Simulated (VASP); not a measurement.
# TiNi (Pm-3m) in VASP: further runs

Aim: see how the results for TiNi move with the level of theory and the settings. Levels: LDA, PBE. Tasks: electric field gradients.

All numbers are computed with VASP 6.6.1; they aren't measurements. Logs are shortened: lines on timing, memory, paths and dates and some standing lists are left out, and cuts for length are marked.

**1. The structure**

Symmetry: Pm-3m, No. 221, cubic system. Conventional cell: a = 3.015 Å, b = 3.015 Å, c = 3.015 Å, α = 90.00°, β = 90.00°, γ = 90.00°. Ti (site symmetry m-3m) is surrounded by 8 Ni at 2.61 Å. Around Ni (site symmetry m-3m) lie 8 Ti at 2.61 Å.

**2. Electric field gradients, LDA, collinear spin, typed start**

INCAR reads:

```
SYSTEM = TiNi
PREC = Accurate
ENCUT = 520
EDIFF = 1E-8
ISMEAR = -1
SIGMA = 0.05
LREAL = .False.
LASPH = .True.
NELM = 150
ALGO = Normal
ISIF = 2
LWAVE = .False.
LCHARG = .False.
ISPIN = 2
MAGMOM = 0 1.5
LORBIT = 11
LMAXMIX = 4
GGA = CA
LEFG = .True.
NBANDS = 22
```

KPOINTS reads:

```
regular mesh
0
Gamma
  12 12 12
  0 0 0
```

POSCAR reads:

```
TiNi
1.0
    3.0150000000      0.0000000000      0.0000000000
    0.0000000000      3.0150000000      0.0000000000
    0.0000000000      0.0000000000      3.0150000000
Ti Ni
1 1
Direct
    0.5000000000      0.5000000000      0.5000000000
    0.0000000000      0.0000000000      0.0000000000
```

Potentials or basis: VASP PAW LDA potentials, release 64 (Ti_sv, Ni).

The run is started by

```console
$ cat potpaw_LDA.64/Ti_sv/POTCAR potpaw_LDA.64/Ni/POTCAR > POTCAR
$ mpirun -np 1 vasp_std > vasp.out
```

OUTCAR:

```text
SYSTEM = TiNi
   PREC = Accurate
   ENCUT = 520
   EDIFF = 1E-8
   ISMEAR = -1
   LREAL = .False.
   LASPH = .True.
   NELM = 150
   ISIF = 2
   ISPIN = 2
   LORBIT = 11
   GGA = CA

 ion  position               nearest neighbor table
   1  0.500  0.500  0.500-   2 2.61   2 2.61   2 2.61   2 2.61   2 2.61   2 2.61   2 2.61   2 2.61

   2  0.000  0.000  0.000-   1 2.61   1 2.61   1 2.61   1 2.61   1 2.61   1 2.61   1 2.61   1 2.61

  LATTYP: Found a simple cubic cell.
 ALAT       =     3.0150000000

  Lattice vectors:

 A1 = (   3.0150000000,   0.0000000000,   0.0000000000)
 A2 = (   0.0000000000,   3.0150000000,   0.0000000000)
 A3 = (   0.0000000000,   0.0000000000,   3.0150000000)

Analysis of symmetry for initial positions (statically):
=====================================================================
 Subroutine PRICEL returns:
 Original cell was already a primitive cell.

 Routine SETGRP: Setting up the symmetry group for a
 simple cubic supercell.

 Subroutine GETGRP returns: Found 48 space group operations
 (whereof 48 operations were pure point group operations)
 out of a pool of 48 trial point group operations.

The static configuration has the point symmetry O_h .

Analysis of symmetry for dynamics (positions and initial velocities):
=====================================================================
 Subroutine PRICEL returns:
 Original cell was already a primitive cell.

 Routine SETGRP: Setting up the symmetry group for a
 simple cubic supercell.

 Subroutine GETGRP returns: Found 48 space group operations
 (whereof 48 operations were pure point group operations)
 out of a pool of 48 trial point group operations.

The dynamic configuration has the point symmetry O_h .

Analysis of structural, dynamic, and magnetic symmetry:
=====================================================================
 Subroutine PRICEL returns:
 Original cell was already a primitive cell.

 Routine SETGRP: Setting up the symmetry group for a
 simple cubic supercell.

 Subroutine GETGRP returns: Found 48 space group operations
 (whereof 48 operations were pure point group operations)
 out of a pool of 48 trial point group operations.

The overall configuration has the point symmetry O_h .

 Subroutine INISYM returns: Found 48 space group operations
 (whereof 48 operations are pure point group operations),
 and found     1 'primitive' translations

----------------------------------------------------------------------------------------

                                     Primitive cell

  volume of cell :      27.4070

  direct lattice vectors                    reciprocal lattice vectors
     3.015000000  0.000000000  0.000000000     0.331674959  0.000000000  0.000000000
     0.000000000  3.015000000  0.000000000     0.000000000  0.331674959  0.000000000
     0.000000000  0.000000000  3.015000000     0.000000000  0.000000000  0.331674959

  length of vectors
     3.015000000  3.015000000  3.015000000     0.331674959  0.331674959  0.331674959

  position of ions in fractional coordinates (direct lattice)
     0.500000000  0.500000000  0.500000000
     0.000000000  0.000000000  0.000000000

  ion indices of the primitive-cell ions
   primitive index   ion index
                 1           1
                 2           2

----------------------------------------------------------------------------------------

 KPOINTS: regular mesh

Automatic generation of k-mesh.
 Grid dimensions read from file:
 generate k-points for:   12   12   12

 Generating k-lattice:

  Cartesian coordinates                     Fractional coordinates (reciprocal lattice)
     0.027639580  0.000000000  0.000000000     0.083333333  0.000000000  0.000000000
     0.000000000  0.027639580  0.000000000     0.000000000  0.083333333  0.000000000
     0.000000000  0.000000000  0.027639580     0.000000000  0.000000000  0.083333333

  Length of vectors
     0.027639580  0.027639580  0.027639580

  Shift w.r.t. Gamma in fractional coordinates (k-lattice)
     0.000000000  0.000000000  0.000000000

 Subroutine IBZKPT returns following result:
 ===========================================

 Found     84 irreducible k-points:

 Following reciprocal coordinates:
            Coordinates               Weight
  0.000000  0.000000  0.000000      1.000000
  0.083333  0.000000  0.000000      6.000000
  0.166667  0.000000  0.000000      6.000000
  0.250000  0.000000  0.000000      6.000000
  0.333333  0.000000  0.000000      6.000000
  0.416667  0.000000  0.000000      6.000000
[... 16 lines left out ...]
  0.333333  0.333333  0.000000     12.000000
  0.416667  0.333333  0.000000     24.000000
 [... further k-points ...]
   k-points           NKPTS =     84   k-points in BZ     NKDIM =     84   number of bands    NBANDS=     22
   number of dos      NEDOS =    301   number of ions     NIONS =      2
   total plane-waves  NPLWV =  13824
   dimension x,y,z NGX =    24 NGY =   24 NGZ =   24
   dimension x,y,z NGXF=    48 NGYF=   48 NGZF=   48
   ions per type =               1   1
   NGX,Y,Z   is equivalent  to a cutoff of  13.23, 13.23, 13.23 a.u.
   NGXF,Y,Z  is equivalent  to a cutoff of  26.47, 26.47, 26.47 a.u.
 SYSTEM =  TiNi
   PREC   = accura    normal or accurate (medium, high low for compatibility)
   ISTART =      0    job   : 0-new  1-cont  2-samecut
   ICHARG =      2    charge: 1-file 2-atom 10-const
   ISPIN  =      2    spin polarized calculation?
   LNONCOLLINEAR =      F non collinear calculations
   LSORBIT =      F    spin-orbit coupling
   LASPH  =      T    aspherical Exc in radial PAW
   ENCUT  =  520.0 eV  38.22 Ry    6.18 a.u.   5.61  5.61  5.61*2*pi/ulx,y,z
   NELM   =    150;   NELMIN=  2; NELMDL= -5     # of ELM steps
   EDIFF  = 0.1E-07   stopping-criterion for ELM
   LREAL  =      F    real-space projection
   EDIFFG = 0.1E-06   stopping-criterion for IOM
   NSW    =      0    number of steps for IOM
   IBRION =     -1    ionic relax: 0-MD 1-quasi-New 2-CG
   NFREE  =      0    steps in history (QN), initial steepest desc. (CG)
   ISIF   =      2    stress and relaxation
   ISYM   =      2    0-nonsym 1-usesym 2-fastsym
   POTIM  = 0.5000    time-step for ionic-motion
   TEBEG  =    0.0;   TEEND  =   0.0 temperature during run
   PSTRESS=    0.0 pullay stress
   NELECT =      22.0000    total number of electrons
   NUPDOWN=      -1.0000    fix difference up-down
   EMIN   =  10.00;   EMAX   =-10.00  energy-range for DOS
   EFERMI =   0.00;   METHOD = LEGACY
   ISMEAR =    -1;   SIGMA  =   0.05  broadening in eV -4-tet -1-fermi 0-gaus
   EFERMI_NEDOS =   21; number of points for ismear=-14 and -15
   IALGO  =     38    algorithm
   IMIX   =      4    mixing-type and parameters
     AMIX     =   0.40;   BMIX     =  1.00
     AMIX_MAG =   1.60;   BMIX_MAG =  1.00
  volume/ion in A,a.u.               =      13.70        92.48
  Fermi-wavevector in a.u.,A,eV,Ry     =   1.521464  2.875150 31.495492  2.314853
  Thomas-Fermi vector in A             =   2.630176
   LORBIT       =     11    0 simple, 1 ext, 2 COOP (PROOUT), +10 PAW based schemes
   GGA     = CA    functional components
   LHFCALC =     F    Hartree Fock is set to
   AEXX    =    0.0000 exact exchange contribution
   IVDW    =     0    specifies the selected vdW correction
   LEPSILON=     F    determine dielectric tensor
   LRPA    =     F    only Hartree local field effects (RPA)
 spin polarized calculation
  energy-cutoff  :      520.00
  volume of cell :       27.41
 maximum number of plane-waves:       756
 NGX is ok and might be reduce to    24
   NGX = 11   NGY = 11   NGZ = 11

 number of electron      21.9999993 magnetization      -0.0000054

 number of electron      21.9999993 magnetization       0.0000052

 Free energy of the ion-electron system (eV)
  ---------------------------------------------------
  ext. energy  EPLUGINS =         0.00000000
  ---------------------------------------------------
  free energy    TOTEN  =       -15.80953688 eV

  energy without entropy =      -15.78221931  energy(sigma->0) =      -15.79587809

 E-fermi :   9.0191     XC(G=0): -12.6790

 val. band max:        9.0083260263   @ k =   0.3333   0.2500   0.0833
 cond. band min:       9.0271844034   @ k =   0.5000   0.2500   0.2500
 fundamental gap:      0.0188583771
 Fermi energy:         9.0191347059

 spin component 1

 k-point     1 :       0.0000    0.0000    0.0000
  band No.  band energies     occupation
      1     -47.4960      1.00000
      2     -23.9797      1.00000
      3     -23.9797      1.00000
      4     -23.9797      1.00000
      5       1.3752      1.00000
      6       5.2510      1.00000
[... 14 lines left out ...]
     21      27.0173      0.00000
     22      29.9364      0.00000

 k-point     2 :       0.0833    0.0000    0.0000
  band No.  band energies     occupation
      1     -47.4940      1.00000
      2     -23.9987      1.00000
      3     -23.9782      1.00000
      4     -23.9782      1.00000
      5       1.5084      1.00000
      6       5.3039      1.00000
[... 542 lines left out ...]
 k-point    24 :       0.4167    0.3333    0.0000
  band No.  band energies     occupation
      1     -47.4480      1.00000
      2     -24.2091      1.00000
      3     -24.1545      1.00000
      4     -23.9406      1.00000
      5       4.6858      1.00000
      6       5.3893      1.00000
[... 14 lines left out ...]
     21      25.5310      0.00000
     22      27.8765      0.00000

 [... further k-points ...]

 spin component 2

 k-point     1 :       0.0000    0.0000    0.0000
  band No.  band energies     occupation
      1     -47.4960      1.00000
      2     -23.9797      1.00000
      3     -23.9797      1.00000
      4     -23.9797      1.00000
      5       1.3752      1.00000
      6       5.2510      1.00000
[... 14 lines left out ...]
     21      27.0173      0.00000
     22      29.9364      0.00000

 k-point     2 :       0.0833    0.0000    0.0000
  band No.  band energies     occupation
      1     -47.4940      1.00000
      2     -23.9987      1.00000
      3     -23.9782      1.00000
      4     -23.9782      1.00000
      5       1.5084      1.00000
      6       5.3039      1.00000
[... 542 lines left out ...]
 k-point    24 :       0.4167    0.3333    0.0000
  band No.  band energies     occupation
      1     -47.4480      1.00000
      2     -24.2091      1.00000
      3     -24.1545      1.00000
      4     -23.9406      1.00000
      5       4.6858      1.00000
      6       5.3893      1.00000
[... 14 lines left out ...]
     21      25.5310      0.00000
     22      27.8765      0.00000

 [... further k-points ...]
[... 5 lines left out ...]
  --------------------------------------------------------------------------------------
  -------------------------------------------------------------------------------------
  Total       -2.1265495     -2.1265495     -2.1265495     -0.0000000     -0.0000000      0.0000000
  in kB     -124.3151731   -124.3151731   -124.3151731     -0.0000000     -0.0000000      0.0000000
  external PRESSURE =    -124.3151731 kB  Pullay stress =       0.0000000 kB

 VOLUME and BASIS-vectors are now :
 -----------------------------------------------------------------------------
  energy-cutoff  :      520.00
  volume of cell :       27.41
      direct lattice vectors                 reciprocal lattice vectors
     3.015000000  0.000000000  0.000000000     0.331674959  0.000000000  0.000000000
     0.000000000  3.015000000  0.000000000     0.000000000  0.331674959  0.000000000
     0.000000000  0.000000000  3.015000000     0.000000000  0.000000000  0.331674959

 POSITION                                       TOTAL-FORCE (eV/Angst)
 -----------------------------------------------------------------------------------
      1.50750      1.50750      1.50750         0.000000      0.000000      0.000000
      0.00000      0.00000      0.00000         0.000000      0.000000      0.000000
 -----------------------------------------------------------------------------------
    total drift:                                0.000000      0.000000     -0.000000

  FREE ENERGIE OF THE ION-ELECTRON SYSTEM (eV)
  ---------------------------------------------------
  free  energy   TOTEN  =       -15.8095368812 eV

  energy  without entropy=      -15.7822193064  energy(sigma->0) =      -15.79587809

 Electric field gradients (V/A^2)
---------------------------------------------------------------------
 ion       V_xx      V_yy      V_zz      V_xy      V_xz      V_yz
---------------------------------------------------------------------
   1      -0.000    -0.000    -0.000     0.000    -0.000    -0.000
   2      -0.000    -0.000     0.000    -0.000    -0.000    -0.000
---------------------------------------------------------------------

 Electric field gradients after diagonalization (V/A^2)
 (convention: |V_zz| > |V_xx| > |V_yy|)
----------------------------------------------------------------------
 ion       V_xx      V_yy      V_zz     asymmetry (V_yy - V_xx)/ V_zz
----------------------------------------------------------------------
   1      -0.000    -0.000    -0.000      -0.066
   2      -0.000    -0.000     0.000       0.300
----------------------------------------------------------------------

           NMR quadrupolar parameters

 Cq : quadrupolar parameter    Cq=e*Q*V_zz/h
 eta: asymmetry parameters     (V_yy - V_xx)/ V_zz
 Q  : nuclear electric quadrupole moment in mb (millibarn)
----------------------------------------------------------------------
 ion       Cq(MHz)       eta       Q (mb)
----------------------------------------------------------------------
   1      -0.000      -0.066       1.000
   2       0.000       0.300       1.000
----------------------------------------------------------------------

 total charge

# of ion       s       p       d       tot
------------------------------------------
    1        2.236   6.153   1.857  10.247
    2        0.575   0.455   8.327   9.357
--------------------------------------------------
tot          2.811   6.608  10.184  19.604

 magnetization (x)

# of ion       s       p       d       tot
------------------------------------------
    1       -0.000  -0.000  -0.000  -0.000
    2        0.000   0.000   0.000   0.000
--------------------------------------------------
tot          0.000   0.000   0.000   0.000
```

Run time: 34 s. Hardware: 1 thread of Intel Xeon 6975P-C (Granite Rapids), shared host; peak memory 0.19 GiB.

Results:

| Property | Result |
| --- | --- |
| Free energy | -15.8095 eV |
| Pressure | -12.4 GPa |
| Band gap on the k mesh | none (metal or under the smearing width) |
| Net moment | 0.00 μB per cell |
| Valence electrons inside the program's atomic spheres | Ti 10.25; Ni 9.36 |

Levels at points of the mesh, in eV from the Fermi level:
Spin up:
```csv
k point,band 8,band 9,band 10,band 11,band 12,band 13,band 14,band 15
"(0.00, 0.00, 0.00)",-1.96,-1.96,-1.96,0.41,0.41,2.50,2.50,2.50
"(0.50, 0.00, 0.00)",-2.06,-2.06,-1.67,-0.71,-0.62,0.61,0.61,2.15
"(0.50, 0.50, 0.00)",-2.69,-1.28,-0.75,0.54,0.54,0.87,2.21,2.21
"(0.50, 0.50, 0.50)",-2.06,-2.06,-2.06,-1.26,-1.26,3.00,3.00,5.95
```
Spin down:
| k point | band 7 | band 8 | band 9 | band 10 | band 11 | band 12 | band 13 | band 14 | band 15 | band 16 |
| --- | --- | --- | --- | --- | --- | --- | --- | --- | --- | --- |
| (0.00, 0.00, 0.00) | -3.77 | -1.96 | -1.96 | -1.96 | 0.41 | 0.41 | 2.50 | 2.50 | 2.50 | 8.51 |
| (0.50, 0.00, 0.00) | -2.68 | -2.06 | -2.06 | -1.67 | -0.71 | -0.62 | 0.61 | 0.61 | 2.15 | 3.66 |
| (0.50, 0.50, 0.00) | -2.69 | -2.69 | -1.28 | -0.75 | 0.54 | 0.54 | 0.87 | 2.21 | 2.21 | 2.93 |
| (0.50, 0.50, 0.50) | -2.76 | -2.06 | -2.06 | -2.06 | -1.26 | -1.26 | 3.00 | 3.00 | 5.95 | 7.88 |

Electric field gradients, principal values (V/Å²):
```
atom    Vxx    Vyy    Vzz
1 Ti  0.000  0.000  0.000
2 Ni  0.000  0.000  0.000
```

Caveat: the starting moments collapsed, and a magnetic state may lie lower.

**3. Electric field gradients, PBE, collinear spin, typed start (z stretched by +4 % at fixed volume, crystal datasets)**

INCAR reads:

```
SYSTEM = TiNi
  ALGO = Fast
  EDIFF = 1E-8
  ENCUT = 520
  GGA = PE
  ISIF = 2
  ISMEAR = -1
  ISPIN = 2
  LASPH = .TRUE.
  LCHARG = .FALSE.
  LEFG = .TRUE.
  LMAXMIX = 4
  LORBIT = 11
  LREAL = .FALSE.
  LWAVE = .FALSE.
  MAGMOM = 0 1.5
  NBANDS = 22
  NELM = 150
  PREC = Accurate
  SIGMA = 0.05
```

KPOINTS reads:

```
k-points
0
G
  12 12 12
  0 0 0
```

POSCAR reads:

```
TiNi
1.0
    2.9564507372      0.0000000000      0.0000000000
    0.0000000000      2.9564507372      0.0000000000
    0.0000000000      0.0000000000      3.1356000000
Ti Ni
1 1
Direct
    0.5000000000      0.5000000000      0.5000000000
    0.0000000000      0.0000000000      0.0000000000
```

Potentials or basis: VASP PAW PBE potentials, release 64 (Ti_sv, Ni).

The run is started by

```console
$ cat potpaw_PBE.64/Ti_sv/POTCAR potpaw_PBE.64/Ni/POTCAR > POTCAR
$ mpirun -np 1 vasp_std > vasp.out
```

OUTCAR:

```text
SYSTEM = TiNi
   EDIFF = 1E-8
   ENCUT = 520
   GGA = PE
   ISIF = 2
   ISMEAR = -1
   ISPIN = 2
   LASPH = .TRUE.
   LORBIT = 11
   LREAL = .FALSE.
   NELM = 150
   PREC = Accurate

 ion  position               nearest neighbor table
   1  0.500  0.500  0.500-   2 2.61   2 2.61   2 2.61   2 2.61   2 2.61   2 2.61   2 2.61   2 2.61

   2  0.000  0.000  0.000-   1 2.61   1 2.61   1 2.61   1 2.61   1 2.61   1 2.61   1 2.61   1 2.61

  LATTYP: Found a simple tetragonal cell.
 ALAT       =     2.9564507372
 C/A-ratio  =     1.0605960588

  Lattice vectors:

 A1 = (   2.9564507372,   0.0000000000,   0.0000000000)
 A2 = (   0.0000000000,   2.9564507372,   0.0000000000)
 A3 = (   0.0000000000,   0.0000000000,   3.1356000000)

Analysis of symmetry for initial positions (statically):
[... 1447 lines left out ...]
 (convention: |V_zz| > |V_xx| > |V_yy|)
----------------------------------------------------------------------
 ion       V_xx      V_yy      V_zz     asymmetry (V_yy - V_xx)/ V_zz
----------------------------------------------------------------------
   1       0.705     0.705    -1.409       0.000
   2       0.576     0.576    -1.152       0.000
----------------------------------------------------------------------

           NMR quadrupolar parameters

 Cq : quadrupolar parameter    Cq=e*Q*V_zz/h
 eta: asymmetry parameters     (V_yy - V_xx)/ V_zz
 Q  : nuclear electric quadrupole moment in mb (millibarn)
----------------------------------------------------------------------
 ion       Cq(MHz)       eta       Q (mb)
----------------------------------------------------------------------
   1      -0.003       0.000       1.000
   2      -0.003       0.000       1.000
----------------------------------------------------------------------

 total charge

# of ion       s       p       d       tot
------------------------------------------
    1        2.235   6.155   1.838  10.229
    2        0.568   0.459   8.313   9.340
--------------------------------------------------
tot          2.804   6.614  10.151  19.569

 magnetization (x)

# of ion       s       p       d       tot
------------------------------------------
    1       -0.000   0.000   0.000   0.000
    2        0.000   0.000   0.000   0.000
--------------------------------------------------
tot         -0.000   0.000   0.000   0.000
```

Wall time 2.7 min (1 thread of Intel Xeon Platinum 8488C (Sapphire Rapids), shared host); peak memory 0.29 GiB.

Results:

| Quantity | Value |
| --- | --- |
| Free energy | -14.0282 eV |
| Pressure | -0.9 GPa |
| Band gap on the k mesh | none (metal or under the smearing width) |
| Net moment | 0.00 μB per cell |
| Valence electrons inside the program's atomic spheres | Ti 10.23; Ni 9.34 |

Electric field gradients, principal values (V/Å²):
```tsv
atom	Vxx	Vyy	Vzz
1 Ti	0.705	0.705	-1.409
2 Ni	0.576	0.576	-1.152
```

Caveat: the starting moments collapsed, and a magnetic state may lie lower.
